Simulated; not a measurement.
**TiIN: starts and ends of a spin-polarised SCF**

Aim: see which self-consistent states TiIN reaches from different starts at one fixed geometry, and which of them is lowest. TiIN is taken in the deposited crystal structure (space group Pmmn), 6 atoms in the cell. Source: COD entry 1537488; the sample's temperature and pressure aren't taken into account.

Computed with an electronic-structure code (DFT PBE, PAW, plane waves, scalar-relativistic, unless a step's input says otherwise).

### 1 Starting point

It takes space group Pmmn (No. 59, orthorhombic). The conventional cell has a = 3.515 Å, b = 3.941 Å, c = 8.955 Å, α = 90.00°, β = 90.00°, γ = 90.00°. N (site symmetry mm2) is surrounded by 4 Ti at 2.01 to 2.02 Å. Around Ti (site symmetry mm2) lie 4 N at 2.01 to 2.02 Å and 2 I at 2.74 Å. I (site symmetry mm2) is surrounded by 2 Ti at 2.74 Å.

As a file:

```cif
data_structure
_symmetry_space_group_name_H-M 'P 1'
_symmetry_Int_Tables_number 1
_cell_length_a 3.5150
_cell_length_b 3.9410
_cell_length_c 8.9550
_cell_angle_alpha 90.000
_cell_angle_beta 90.000
_cell_angle_gamma 90.000
_cell_volume 124.05
loop_
_atom_site_label
_atom_site_type_symbol
_atom_site_fract_x
_atom_site_fract_y
_atom_site_fract_z
_atom_site_occupancy
N1 N 0.50000 0.50000 0.97000 1
N2 N 0.00000 0.00000 0.03000 1
Ti1 Ti 0.00000 0.50000 0.08000 1
Ti2 Ti 0.50000 0.00000 0.92000 1
I1 I 0.50000 0.50000 0.31500 1
I2 I 0.00000 0.00000 0.68500 1
```

In tables a label like I6 counts atoms in the order of input.yaml; a structure file may count by element.

The first starts: parallel moments, plain SCF; opposed moments +-, plain SCF; no spin polarisation; spin on, no moments given (the program may seed its own), plain SCF. Further starts follow from what these give.

“Plain SCF” means no search for lower states. Ends within 0.2 meV/atom and 0.1 μB count as one state.

The total moment includes the space between the atomic spheres.

### 2 Parallel moments, plain SCF

File input.yaml:

```yaml
crystal:
  lattice:
    - [3.515, 0.0, 0.0]
    - [0.0, 3.941, 0.0]
    - [0.0, 0.0, 8.955]
  atoms:
    - { symbol: "N", position: [0.5, 0.5, 0.97] }
    - { symbol: "N", position: [0.0, 0.0, 0.03] }
    - { symbol: Ti, position: [0.0, 0.5, 0.08], spin: 1.0 }
    - { symbol: Ti, position: [0.5, 0.0, 0.92], spin: 1.0 }
    - { symbol: I, position: [0.5, 0.5, 0.315] }
    - { symbol: I, position: [0.0, 0.0, 0.685] }
magnetization:
  spin_polarized: true
hamiltonian:
  xc: pbe
  pseudopotentials: { kind: paw }
basis:
  ecutwfc: 420
kpoints:
  mp_grid: { grid: [6, 5, 3] }
scf:
  occupations: { method: fermi_dirac, width: 0.03 }
  lower_state_search: "off"
output:
  forces: true
  stress: true
```

Standard output (excerpt; [...] marks lines left out):

```text
[...]
Pseudopotentials: kind: paw
Pseudopotential: N, paw, valence charge 5, recommended cutoff 420 eV (normal), N.paw
Pseudopotential: Ti, paw, valence charge 12, recommended cutoff 420 eV (normal), Ti.paw
Pseudopotential: I, paw, valence charge 17, recommended cutoff 420 eV (normal), I.paw
Functional definition: PBE
[...]
Crystal: 6 atoms, lattice volume = 124.050 Å³
Basis set: ecut = 420 eV, 2427 PW (Γ), exchange–correlation on 48×54×120 points (8 copies of the dense FFT grid, shifted against one another)
Bands: 42, of which v1, the nominal top of the filled ones, is band 34 counted from 1 (33 counted from 0)
Symmetry: 8 space group operations
Space group: Pmmn (ITA 59), of the structure as read, at distance tolerance 5.0e-5 Å
Magnetic group: BNS 59.405 (UNI 503), of the structure as read, at distance tolerance 5.0e-5 Å
k-points: 24 of 90
[...]
Starting moments: Σ|m| = 2 μB on 2 of 6 sites
[...]
SCF iter   1: F=—  HF=-20809.482145 eV  |F-HF|=—  |Δ(HF+E_count)|=         —  Δρ=7.69e-2 (↑6.71e-2 ↓7.69e-2)  dr2=1.48e2  dr2_m=1.13e-1  M=1.316 μB ∫|m|=2.002 μB  β_m=0.30  ethr=3.10e-3  ⟨swp⟩=6.6  Hψ=8564  notcnv=0
[...]
spin=Collinear: Kerker preconditioning applied to the charge; magnetization (m = ρ↑ − ρ↓) channel mixes plain (no charge-response kernel on spin).
[...]
spin-set hold released at iteration 7 (site moments contracting): the magnetisation degrees of freedom join the quasi-Newton model from the next iteration; the mixer history was flushed
[...]
SCF iter  17: F=-20799.958653 eV  HF=-20799.958653 eV  |F-HF|=9.06e-10  |Δ(HF+E_count)|=   1.07e-8  Δρ=4.68e-7 (↑4.68e-7 ↓4.05e-7)  dr2=2.05e-9  dr2_m=1.18e-11  M=-0.000 μB ∫|m|=0.000 μB  ethr=1.73e-11  ⟨swp⟩=1.6  Hψ=4816  notcnv=0
WARN: the starting moments were not kept: the SCF closed with an absolute magnetisation of 4.4e-6 μB, where they sum to 2 μB in size (2 sites). That is at most 0.1 of that sum. Measured as dr2_m measures the in/out step, that magnetisation stands 2.7e-12 eV from none, at or under the [...]
SCF converged after 17 iterations
Magnetization: -0.0000 μB (34.0000 up, 34.0000 down)
Absolute magnetization: 0.0000 μB (∫|ρ↑−ρ↓|, with the PAW one-centre terms)
Spin contamination: 0.0000 ħ² per cell (⟨S²⟩ above its minimum at these occupations)
Per-site moments (μB) at R_I (Å): [(-8.790446213945153e-7, 0.8310753858398338), (-8.79044621420612e-7, 0.8310753858398335), (1.3083011896599326e-7, 0.8310753858398338), (1.3083011911506982e-7, 0.8310753858398335), (3.176426144954671e-7, 1.1309882566359986), (3.176426149466863e-7, [...]
Free energy (F): -20799.958653 eV
[...]
E sigma→0 (E₀):  -20799.958038 eV
Entropy (-TS):   -0.001229 eV (-0.205 meV/atom)
Fermi energy:    8.645181 eV
[...]
--- Forces (eV/Å), atoms counted from 1 ---
  atom   1  N      0.00000000     0.00000000    -0.42472242
  atom   2  N     -0.00000000    -0.00000000     0.42472242
  atom   3  Ti     0.00000000    -0.00000000    -0.72692189
  atom   4  Ti    -0.00000000     0.00000000     0.72692189
  atom   5  I     -0.00000000    -0.00000000     0.80402030
  atom   6  I      0.00000000     0.00000000    -0.80402030
[...]
--- Stress (GPa, compression-positive) ---
        4.426057       0.000000      -0.000000
        0.000000       1.023282       0.000000
       -0.000000       0.000000       6.142438
  P = ⅓ Tr σ = 3.8639 GPa (38.639 kbar)
```

Run time: 9.4 s. Hardware: 2 threads of an x86-64 CPU, shared host; peak memory 0.57 GiB.

The state reached is non-magnetic, a gap of 0.08 eV on the k-mesh.

### 3 Opposed moments +-, plain SCF

Changes to input.yaml since step 2:

```diff
@@ -9,3 +9,3 @@
     - { symbol: Ti, position: [0.0, 0.5, 0.08], spin: 1.0 }
-    - { symbol: Ti, position: [0.5, 0.0, 0.92], spin: 1.0 }
+    - { symbol: Ti, position: [0.5, 0.0, 0.92], spin: -1.0 }
     - { symbol: I, position: [0.5, 0.5, 0.315] }
```

Standard output (excerpt; [...] marks lines left out):

```text
[... 13 lines as in an earlier run ...]
Symmetry: 4 space group operations
Space group: Pmm2 (ITA 25), of the structure as read, at distance tolerance 5.0e-5 Å
Magnetic group: BNS 59.408 (UNI 506), of the structure as read, at distance tolerance 5.0e-5 Å
k-points: 24 of 90 (time reversal used)
[... 8 lines as in an earlier run ...]
Starting moments: Σ|m| = 2 μB on 2 of 6 sites
Starting magnetic order: antiferromagnet; an inversion exchanges its spin sublattices: spin-degenerate at every k-point
[... 2 lines as in an earlier run ...]
SCF iter   1: F=—  HF=-20809.444801 eV  |F-HF|=—  |Δ(HF+E_count)|=         —  Δρ=7.27e-2 (↑7.27e-2 ↓7.27e-2)  dr2=1.50e2  dr2_m=1.24e-1  M=0.000 μB ∫|m|=1.899 μB  β_m=0.30  ethr=3.10e-3  ⟨swp⟩=6.5  Hψ=8527  notcnv=0
[...]
[... 1 line as in an earlier run ...]
[...]
spin-set hold released at iteration 7 (site moments contracting): the magnetisation degrees of freedom join the quasi-Newton model from the next iteration; the mixer history was flushed
[...]
WARN: the starting moments were not kept: the SCF closed with an absolute magnetisation of 1.2e-5 μB, where they sum to 2 μB in size (2 sites). That is at most 0.1 of that sum. Measured as dr2_m measures the in/out step, that magnetisation stands 1.0e-11 eV from none, at or under the [...]
SCF converged after 19 iterations
Magnetization: -0.0000 μB (34.0000 up, 34.0000 down)
Absolute magnetization: 0.0000 μB (∫|ρ↑−ρ↓|, with the PAW one-centre terms)
Spin contamination: 0.0000 ħ² per cell (⟨S²⟩ above its minimum at these occupations)
Per-site moments (μB) at R_I (Å): [(-3.7723166888054767e-7, 0.8310753858398338), (3.864360533441201e-7, 0.8310753858398335), (1.8073219671549882e-6, 0.8310753858398338), (-1.8160147250808457e-6, 0.8310753858398335), (-1.132111293497635e-6, 1.1309882566359986), (1.1321373225258097e-6, [...]
Free energy (F): -20799.958653 eV
[...]
E sigma→0 (E₀):  -20799.958038 eV
Entropy (-TS):   -0.001229 eV (-0.205 meV/atom)
Fermi energy:    8.645178 eV
[... 28 lines left out: energy terms, forces, stress ...]
```

Wall time 13 s (2 threads of an x86-64 CPU, shared host); peak memory 0.53 GiB.

Nothing new: the 19 iterations lead to the state found in step 2 (non-magnetic).

### 4 No spin polarisation

Changes to input.yaml since step 3:

```diff
@@ -8,8 +8,6 @@
     - { symbol: "N", position: [0.0, 0.0, 0.03] }
-    - { symbol: Ti, position: [0.0, 0.5, 0.08], spin: 1.0 }
-    - { symbol: Ti, position: [0.5, 0.0, 0.92], spin: -1.0 }
+    - { symbol: Ti, position: [0.0, 0.5, 0.08] }
+    - { symbol: Ti, position: [0.5, 0.0, 0.92] }
     - { symbol: I, position: [0.5, 0.5, 0.315] }
     - { symbol: I, position: [0.0, 0.0, 0.685] }
-magnetization:
-  spin_polarized: true
 hamiltonian:
```

Standard output (excerpt; [...] marks lines left out):

```text
[... 12 lines as in an earlier run ...]
Bands: 40, of which v1, the nominal top of the filled ones, is band 34 counted from 1 (33 counted from 0)
[... 10 lines as in an earlier run ...]
[...]
[... 2 lines as in an earlier run ...]
SCF iter   1: F=—  HF=-20799.956141 eV  |F-HF|=—  |Δ(HF+E_count)|=         —  Δρ=2.47e-3  dr2=3.64e-3  ethr=1.77e-3  ⟨swp⟩=6.4  Hψ=3870  notcnv=0
[...]
SCF iter   8: F=-20799.958653 eV  HF=-20799.958653 eV  |F-HF|=1.94e-9  |Δ(HF+E_count)|=   3.64e-8  Δρ=1.14e-6  dr2=9.60e-10  ethr=8.60e-11  ⟨swp⟩=2.7  Hψ=3103  notcnv=0
[...]
SCF converged after 8 iterations
Free energy (F): -20799.958653 eV
[...]
E sigma→0 (E₀):  -20799.958038 eV
Entropy (-TS):   -0.001229 eV (-0.205 meV/atom)
Fermi energy:    8.645173 eV
[... 28 lines left out: energy terms, forces, stress ...]
```

Wall time 2.4 s (2 threads of an x86-64 CPU, shared host); peak memory 0.5 GiB.

This is the state of step 2 again (non-magnetic), after 8 iterations.

### 5 Spin on, no moments given (the program may seed its own), plain SCF

Changes to input.yaml since step 4:

```diff
@@ -25 +25,3 @@
   stress: true
+magnetization:
+  spin_polarized: true
```

Standard output (excerpt; [...] marks lines left out):

```text
band count auto-derived: 42 (N_el = 68.0; filled up to band 34; 41 by the electrons, moments and atoms)
[... 23 lines as in an earlier run ...]
[...]
[... 2 lines as in an earlier run ...]
SCF iter   1: F=—  HF=-20824.813661 eV  |F-HF|=—  |Δ(HF+E_count)|=         —  Δρ=1.38e-1 (↑1.38e-1 ↓1.38e-1)  dr2=4.82e2  dr2_m=0.00e0  M=0.000 μB ∫|m|=0.000 μB  β_m=0.30  ethr=3.10e-3  ⟨swp⟩=6.6  Hψ=4270  notcnv=0
[...]
[... 1 line as in an earlier run ...]
[...]
spin=Collinear: Resta preconditioning applied to the charge; magnetization (m = ρ↑ − ρ↓) channel mixes plain (no charge-response kernel on spin).
[...]
SCF iter  15: F=-20799.958653 eV  HF=-20799.958653 eV  |F-HF|=1.50e-7  |Δ(HF+E_count)|=   4.08e-6  Δρ=3.11e-6 (↑3.11e-6 ↓3.11e-6)  dr2=7.34e-8  dr2_m=0.00e0  M=0.000 μB ∫|m|=0.000 μB  ethr=1.47e-10  ⟨swp⟩=3.1  Hψ=4050  notcnv=0
[...]
SCF converged after 15 iterations
Magnetization: 0.0000 μB (34.0000 up, 34.0000 down)
Absolute magnetization: 0.0000 μB (∫|ρ↑−ρ↓|)
Spin contamination: 0.0000 ħ² per cell (⟨S²⟩ above its minimum at these occupations)
Per-site moments (μB) at R_I (Å): [(0.0, 0.8310753858398338), (0.0, 0.8310753858398335), (0.0, 0.8310753858398338), (0.0, 0.8310753858398335), (0.0, 1.1309882566359986), (0.0, 1.1309882566359983)]
Free energy (F): -20799.958653 eV
[...]
E sigma→0 (E₀):  -20799.958039 eV
Entropy (-TS):   -0.001228 eV (-0.205 meV/atom)
Fermi energy:    8.645170 eV
[... 28 lines left out: energy terms, forces, stress ...]
```

Wall time 3.8 s (2 threads of an x86-64 CPU, shared host); peak memory 0.56 GiB.

The run ends in the same state as step 2 (non-magnetic); it took 15 iterations.

### 6 Parallel moments scaled by 1.5, plain SCF

Changes to input.yaml since step 5:

```diff
@@ -8,6 +8,8 @@
     - { symbol: "N", position: [0.0, 0.0, 0.03] }
-    - { symbol: Ti, position: [0.0, 0.5, 0.08] }
-    - { symbol: Ti, position: [0.5, 0.0, 0.92] }
+    - { symbol: Ti, position: [0.0, 0.5, 0.08], spin: 1.5 }
+    - { symbol: Ti, position: [0.5, 0.0, 0.92], spin: 1.5 }
     - { symbol: I, position: [0.5, 0.5, 0.315] }
     - { symbol: I, position: [0.0, 0.0, 0.685] }
+magnetization:
+  spin_polarized: true
 hamiltonian:
@@ -25,3 +27 @@
   stress: true
-magnetization:
-  spin_polarized: true
```

Standard output (excerpt; [...] marks lines left out):

```text
[... 12 lines as in an earlier run ...]
Bands: 43, of which v1, the nominal top of the filled ones, is band 34 counted from 1 (33 counted from 0)
[... 12 lines as in an earlier run ...]
Starting moments: Σ|m| = 3 μB on 2 of 6 sites
[... 2 lines as in an earlier run ...]
SCF iter   1: F=—  HF=-20809.328950 eV  |F-HF|=—  |Δ(HF+E_count)|=         —  Δρ=8.39e-2 (↑6.70e-2 ↓8.39e-2)  dr2=1.57e2  dr2_m=2.89e-1  M=1.978 μB ∫|m|=2.841 μB  β_m=0.30  ethr=3.10e-3  ⟨swp⟩=7.0  Hψ=8841  notcnv=0
[...]
[... 1 line as in an earlier run ...]
[...]
spin-set hold released at iteration 7 (site moments contracting): the magnetisation degrees of freedom join the quasi-Newton model from the next iteration; the mixer history was flushed
[...]
SCF iter  17: F=-20799.958653 eV  HF=-20799.958653 eV  |F-HF|=2.04e-9  |Δ(HF+E_count)|=   1.24e-8  Δρ=6.03e-7 (↑6.03e-7 ↓5.31e-7)  dr2=3.67e-9  dr2_m=7.64e-12  M=0.000 μB ∫|m|=0.000 μB  ethr=2.07e-11  ⟨swp⟩=1.8  Hψ=4941  notcnv=0
WARN: the starting moments were not kept: the SCF closed with an absolute magnetisation of 7.1e-6 μB, where they sum to 3 μB in size (2 sites). That is at most 0.1 of that sum. Measured as dr2_m measures the in/out step, that magnetisation stands 5.4e-12 eV from none, at or under the [...]
SCF converged after 17 iterations
Magnetization: 0.0000 μB (34.0000 up, 34.0000 down)
Absolute magnetization: 0.0000 μB (∫|ρ↑−ρ↓|, with the PAW one-centre terms)
Spin contamination: 0.0000 ħ² per cell (⟨S²⟩ above its minimum at these occupations)
Per-site moments (μB) at R_I (Å): [(-1.0013354445768573e-6, 0.8310753858398338), (-1.0013354445810065e-6, 0.8310753858398335), (9.90208746151964e-7, 0.8310753858398338), (9.902087461847203e-7, 0.8310753858398335), (-4.402676664859762e-7, 1.1309882566359986), (-4.4026766642872357e-7, [...]
Free energy (F): -20799.958653 eV
[...]
E sigma→0 (E₀):  -20799.958038 eV
Entropy (-TS):   -0.001229 eV (-0.205 meV/atom)
Fermi energy:    8.645188 eV
[... 28 lines left out: energy terms, forces, stress ...]
```

Wall time 6 s (2 threads of an x86-64 CPU, shared host); peak memory 0.58 GiB.

Nothing new: the 17 iterations lead to the state found in step 2 (non-magnetic).

### 7 All ends together

| step | iterations | state | moments of Ti3 Ti4 (μB) | total (μB) | gap (eV) | pressure (GPa) | above lowest (meV/atom) |
| --- | --- | --- | --- | --- | --- | --- | --- |
| 2 | 17 | 1 | 0.00 0.00 | 0.00 | 0.08 | 3.9 | 0.0 |
| 3 | 19 | 1 | 0.00 0.00 | 0.00 | 0.08 | 3.9 | 0.0 |
| 4 | 8 | 1 | 0.00 0.00 | 0.00 | 0.08 | 3.9 | 0.0 |
| 5 | 15 | 1 | 0.00 0.00 | 0.00 | 0.08 | 3.9 | 0.0 |
| 6 | 17 | 1 | 0.00 0.00 | 0.00 | 0.08 | 3.9 | 0.0 |

States are numbered from the lowest. Starts by step: 2 parallel moments, plain SCF; 3 opposed moments +-, plain SCF; 4 no spin polarisation; 5 spin on, no moments given (the program may seed its own), plain SCF; 6 parallel moments scaled by 1.5, plain SCF.

The 5 runs of this session took 34 s in all, from 2.4 s to 13 s each.

Decimal logarithm of the largest residual (eV) by iteration, counted through all cycles of a run:

| iteration | step 2 | step 3 | step 4 | step 5 | step 6 |
| --- | --- | --- | --- | --- | --- |
| 1 | 2.2 | 2.2 | -2.4 | 2.7 | 2.2 |
| 2 | 1.3 | 1.3 | -1.9 | 1.5 | 1.3 |
| 3 | 1.0 | 1.0 | -2.0 | 0.9 | 1.0 |
| 4 | 0.5 | 0.6 | -2.9 | 0.1 | 0.6 |
| 5 | -0.3 | -0.3 | -4.0 | 0.7 | -0.2 |
| 6 | -0.7 | -0.7 | -5.7 | -0.2 | -0.7 |
| 8 | -1.1 | -1.0 | -9.0 | -0.4 | -1.1 |
| 9 | -1.5 | -1.2 | - | -2.6 | -1.7 |
| 11 | -2.4 | -2.2 | - | -3.1 | -2.3 |
| 12 | -3.5 | -3.6 | - | -3.5 | -3.1 |
| 14 | -5.8 | -6.1 | - | -5.5 | -5.8 |
| 16 | -7.9 | -7.0 | - | - | -7.9 |
| 17 | -8.7 | -7.5 | - | - | -8.4 |
| 19 | - | -8.6 | - | - | - |

### 8 Results

```
         quantity                    value
  distinct states  1 from 5 converged runs
     lowest state             non-magnetic
     total moment         0.00 μB per cell
gap on the k-mesh                  0.08 eV
         pressure                  3.9 GPa
    largest force               0.804 eV/Å
```

In words: Distinct end states: 1, from 5 converged runs. Spin polarisation gains nothing here: every starting moment dies out. These are lowest states among those tried, not proven ground states.
